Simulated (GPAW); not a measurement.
Write an ASE script for GPAW 26.7.0 that does the following.

* Task: single point
* Functional: TB-mBJ
* Potentials or basis: GPAW PAW data sets for LDA (gpaw-data 1.2.1)
* Cutoff: 600 eV
* Basis: pw
* k mesh: 6 × 6 × 6
* Occupations: fermi-dirac, width 0.05 eV
* Spin: no spin polarisation
* Maxiter: 150

The system is InGaP2.

```xyz
4
Lattice="2.0274 1.1705 6.6343 -2.0274 1.1705 6.6343 0.0000 -2.3410 6.6343" Properties=species:S:1:pos:R:3 pbc="T T T"
In    0.0000    0.0000    9.9466
Ga    0.0000    0.0000   19.8987
P     0.0000    0.0000    7.3650
P     0.0000    0.0000   17.5231
```

The cell comes from a database or a generator and needn't be the stable form of this composition.

The input as run:

run.py

```python
from ase import Atoms
from ase.dft.bandgap import bandgap
from ase.io import write
from gpaw import GPAW, PW

atoms = Atoms(['In', 'Ga', 'P', 'P'],
              cell=[[2.0273717651, 1.1705036343, 6.6343427726],
                    [-2.0273717651, 1.1705036343, 6.6343427726],
                    [0.0, -2.3410072687, 6.6343427726]],
              scaled_positions=[[0.499753, 0.499753, 0.499753],
                                [0.999781, 0.999781, 0.999781],
                                [0.370042, 0.370042, 0.370042],
                                [0.880425, 0.880425, 0.880425]],
              pbc=True)

calc = GPAW(mode=PW(600),
            xc='TB09',
            kpts={'size': (6, 6, 6), 'gamma': True},
            occupations={'name': 'fermi-dirac', 'width': 0.05},
            nbands=25,
            convergence={'density': 1e-05, 'energy': 1e-05},
            eigensolver='cg',
            maxiter=150,
            txt='gpaw.txt')
atoms.calc = calc
energy = atoms.get_potential_energy()
calc.write('gs.gpw')
write('result.traj', atoms)
print('Fermi level:', round(calc.get_fermi_level(), 4), 'eV')
print(f'Gap: {bandgap(calc)[0]:.4f} eV, direct: {bandgap(calc, direct=True)[0]:.4f} eV')
```

Potentials or basis: GPAW PAW data sets for LDA (gpaw-data 1.2.1), pw.

Run with:

```bash
$ OMP_NUM_THREADS=1 python run.py
```

Results of the run:

The band gap on the k mesh is 1.49 eV, direct.

Caveat: a model potential gives levels but no total energy; spin-orbit coupling is left out, which moves the levels of the heavy elements.

It took 4.9 min on 1 thread of Arm Neoverse V1, on a shared host, peak memory 0.48 GiB.
